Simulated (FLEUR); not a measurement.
# CoO under changes of volume

One of the cells (11.411 Å³/atom); the others are scaled copies at fixed shape and fractional positions:

```
Co O
1.0
     1.60222    0.92504    2.56647
    -1.60222    0.92504    2.56647
     0.00000   -1.85008    2.56647
Co O
1 1
Direct
  0.99898 0.99898 0.99898
  0.75102 0.75102 0.75102
```

Measurements of this composition are mostly on another form, of space group No. 225.

- Program: FLEUR MaX-R8.1 (later development tree)
- Functional: LDA
- Potentials or basis: all-electron
- Basis: FLAPW
- Kmax: 5.33 1/bohr
- k mesh: 10 × 10 × 10
- Occupations: fermi-dirac, width 0.05 eV
- Spin: collinear spin, ferromagnetic start
- Starting moments: [2.0, 0.0] μB

```tsv
volume (Å³/atom)	energy over the lowest point (meV/atom)	moment (μB per cell)
10.727	0.00	1.90
10.955	20.12	2.32
11.411	61.51	2.64
11.868	110.95	2.82
12.096	?	?
```

Problem. What does the run at 12.096 Å³/atom give?

Solution. Energy over the lowest point 138.74 meV/atom; moment 2.88 μB per cell.

Worked out: A Birch-Murnaghan fit of order 2 (a polynomial in V^(-2/3)) to the other rows has no minimum within the range. It gives 136.74 meV/atom at 12.096 Å³/atom, against the run's 138.74. A parabola through the other rows of the moment, of slope -0.38 μB per Å³/atom there, extrapolates to 2.76 μB, against the run's 2.88.

Energies are extrapolated to zero smearing.

Caveats: a cell with one magnetic atom can't hold antiferromagnetic order, which such compounds often take.

Cost: 5 timed runs behind this (LDA equation of state; inputs of 2 atoms) needed 12 to 14 min of wall time each (median 13 min), on one thread of Intel Xeon at 2.7 GHz. Launch command: `inpgen -f crystal.txt -profile fastHighL; fleur_MPI`. The hosts were shared with other jobs.
